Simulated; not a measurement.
## ³³S NMR of the central transition in PtS

Cell: a computed structure from the Materials Project (it need not be an observed phase).

Space group P4_2/m (No. 84); a = 6.4520, c = 6.6185 Å.

```csv
site,Wyckoff,site symmetry,x,y,z
Pt1,2e,-4..,0.0000,0.0000,0.2500
Pt3,2d,2/m..,0.0000,0.5000,0.5000
Pt5,4j,m..,0.5285,0.2559,0.5000
S,8k,1,0.8060,0.3071,0.2733
```

One atom of each set is listed.

Method: Kohn–Sham DFT, r2SCAN, plane waves and PAW, scalar-relativistic, 500 eV cutoff, Γ-centred 5×5×4 k-points, Fermi–Dirac smearing 0.02 eV.

³³S has I = 3/2 and Q = -69.40 mb (Pyykkö 2018); at 35.2 T its Larmor frequency is ν₀ = 115.2 MHz. Only the quadrupole interaction is simulated: positions count from each site's isotropic chemical shift, and shift anisotropy, dipolar and J coupling are left out.

Simulated pattern of one S site (static powder, Gaussian broadening 2 kHz):

| offset (kHz) | height |
| --- | --- |
| -29.53 | 1 |
| -27.50 | 26 |
| -25.46 | 75 |
| -23.42 | 100 |
| -21.39 | 76 |
| -19.35 | 58 |
| -17.32 | 51 |
| -15.28 | 46 |
| -13.25 | 43 |
| -11.21 | 41 |
| -9.18 | 39 |
| -7.14 | 38 |
| -5.11 | 38 |
| -3.07 | 38 |
| -1.03 | 37 |
| 1.00 | 31 |
| 3.04 | 31 |
| 5.07 | 33 |
| 7.11 | 37 |
| 9.14 | 44 |
| 11.18 | 59 |
| 13.21 | 87 |
| 15.25 | 34 |
| 17.28 | 1 |

(1) Which |C_Q| and η does the pattern imply?

Answers

(1) The pattern spans 42.1 kHz before broadening and its centre of gravity is at -7.59 kHz, which fixes P_Q; the places of the horns and steps fix η. That gives P_Q = 5.91 MHz, |C_Q| = 5.91 MHz and η = 0.08. The sign of C_Q can't be read from the pattern.

Without spin–orbit coupling the gradients at and beside Pt can be off by some per cent, at some sites by more. With a gap of 0.5 eV on this mesh, the gradients can still move by some per cent as the k-mesh gets denser.

Run time: the run behind this (16 atoms in its input) needed 97 s of wall time on one thread of Arm Neoverse V2. The command was `dft run input.yaml --threads 1 --pin off --max-ram 2560MiB --backend cpu --events-out ev --progress --plain --runs-dir out`. The host was shared, and the program was a development build.
